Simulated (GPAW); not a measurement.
Write an ASE script for GPAW 26.7.0 that does the following.

| Quantity | Value |
| --- | --- |
| Task | band structure |
| Functional | PBEsol |
| Potentials or basis | PAW data sets generated in the run's folder for this functional |
| Cutoff | 600 eV |
| Basis | pw |
| k mesh | 5 × 5 × 3 |
| Occupations | fermi-dirac, width 0.05 eV |
| Spin | no spin polarisation |
| Maxiter | 150 |
| Band path | GXMGZRAZ,XR,MA |
| Band points | 80 |

HfCuSi2:

```xyz
8
Lattice="3.6614 0.0000 0.0000 0.0000 3.6614 0.0000 0.0000 0.0000 8.9635" Properties=species:S:1:pos:R:3 pbc="T T T"
Hf    1.8307    0.0000    6.5805
Hf    0.0000    1.8307    2.3830
Cu    1.8307    1.8307    0.0000
Cu    0.0000    0.0000    0.0000
Si    0.0000    1.8307    7.4381
Si    1.8307    0.0000    1.5254
Si    0.0000    0.0000    4.4818
Si    1.8307    1.8307    4.4818
```

The cell comes from a database or a generator and needn't be the stable form of this composition.

The input as run:

run.py

```python
from ase import Atoms
from ase.dft.bandgap import bandgap
from ase.io import write
from ase.units import GPa
from gpaw import GPAW, PW, setup_paths

setup_paths.insert(0, '.')

atoms = Atoms(['Hf', 'Hf', 'Cu', 'Cu', 'Si', 'Si', 'Si', 'Si'],
              cell=[[3.66137595, 0.0, 0.0],
                    [0.0, 3.66137595, 0.0],
                    [0.0, 0.0, 8.96352592]],
              scaled_positions=[[0.5, 0.0, 0.73414502],
                                [0.0, 0.5, 0.26585498],
                                [0.5, 0.5, 0.0],
                                [0.0, 0.0, 0.0],
                                [0.0, 0.5, 0.82982021],
                                [0.5, 0.0, 0.17017979],
                                [0.0, 0.0, 0.5],
                                [0.5, 0.5, 0.5]],
              pbc=True)

calc = GPAW(mode=PW(600),
            xc='PBEsol',
            kpts={'size': (5, 5, 3), 'gamma': True},
            occupations={'name': 'fermi-dirac', 'width': 0.05},
            nbands=57,
            convergence={'density': 1e-05, 'energy': 1e-05},
            maxiter=150,
            txt='gpaw.txt')
atoms.calc = calc
energy = atoms.get_potential_energy()
forces = atoms.get_forces()
stress = atoms.get_stress()
calc.write('gs.gpw')
write('result.traj', atoms)
print(f'Energy: {energy:.6f} eV')
print('Forces (eV/A):')
print(forces.round(4))
print('Stress (GPa):', (stress / GPa).round(3))
print('Fermi level:', round(calc.get_fermi_level(), 4), 'eV')
print(f'Gap: {bandgap(calc)[0]:.4f} eV, direct: {bandgap(calc, direct=True)[0]:.4f} eV')

path = atoms.cell.bandpath('GXMGZRAZ,XR,MA', npoints=80, eps=1e-4)
bs_calc = calc.fixed_density(kpts=path, symmetry='off', nbands=84,
                             convergence={'bands': 'CBM+6.0', 'eigenstates': 1e-6}, txt='bands.txt')
bs = bs_calc.band_structure()
bs.write('bs.json')
print(f'Gap on the path: {bandgap(bs_calc)[0]:.4f} eV')
```

Potentials or basis: PAW data sets generated in the run's folder for this functional, pw.

The run is started by

```sh
$ gpaw-setup -f PBEsol Cu Hf Si
$ OMP_NUM_THREADS=1 python run.py
```

It gave:

The pressure is -0.7 GPa, the largest force is 0.285 eV/Å and the band gap along the path is none (metal or under the smearing width).

Caveat: with these Cu and Au data sets, volumes or pressures lay over 1.5 % or 2 GPa off other programs in two to four cells of ten; spin-orbit coupling is left out, which moves the levels of the heavy elements.

Run time: 5 min on 1 thread of Intel(R) Xeon(R) Platinum 8488C (Sapphire Rapids) (shared host), peak memory 0.84 GiB.
